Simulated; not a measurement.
# Telling polymorphs of Ba4Ta2O9 apart by ¹⁸¹Ta

Level of theory: DFT, PBE, plane waves and PAW, scalar-relativistic, 420 eV cutoff. Q(¹⁸¹Ta) = 3170 mb, I = 7/2. The cells come from the COD and the Materials Project (computed, not necessarily observed phases), with the atoms as given or relaxed (PBE, cell held). Spin–orbit coupling is left out, which moves gradients at and beside heavy atoms (Ba, Ta) by some per cent and at some sites by far more.

(1) A calculated ¹⁸¹Ta parameter set reads: |C_Q| = 1359 MHz, η = 0.00. Which structure does it belong to?
A.
Ba4Ta2O9
Space group P6_3/m (No. 176); a = 6.1885, c = 16.1277 Å, γ = 120.00°.

```
site  Wyckoff  site symmetry       x       y       z
 Ba1       2a           -6..  0.0000  0.0000  0.2500
 Ba3       4f            3..  0.3333  0.6667  0.1311
 Ba7       2b           -3..  0.0000  0.0000  0.0000
  Ta       4f            3..  0.3333  0.6667  0.8427
 O13       6h            m..  0.5856  0.0496  0.2500
 O19      12i              1  0.7389  0.6383  0.1048
```
B.
Ba4Ta2O9
Space group P-3c1 (No. 165); a = 6.2648, c = 15.9312 Å, γ = 120.00°.

```
site  Wyckoff  site symmetry       x       y       z
 Ba1       4d            3..  0.3333  0.6667  0.5322
 Ba2       4d            3..  0.3333  0.6667  0.7947
  Ta       4c            3..  0.0000  0.0000  0.6525
 O13       6f            .2.  0.0000  0.7649  0.2500
 O14      12g              1  0.0363  0.7423  0.9025
```

## Answers

(1) A. Ba4Ta2O9 in P6_3/m gives |C_Q| = 1359 MHz, η = 0.00; there Ta has 6 O at 1.91–2.16 Å. Ba4Ta2O9 in P-3c1 gives |C_Q| = 565 MHz, η = 0.00; there Ta has 6 O at 1.95–2.14 Å.

Of two timed runs behind this (inputs of 30 atoms), the shorter needed 65 s of wall time and the longer 4.7 min, on one thread of Arm Neoverse V2 or Intel Xeon Platinum 8259CL (Skylake/Cascade Lake). Launch command of the longer: `dft run input.yaml --threads 1 --pin off --max-ram 3072MiB --backend cpu --events-out ev --progress --plain --runs-dir out`. The hosts were shared, so the times are rough. The program was a development build.
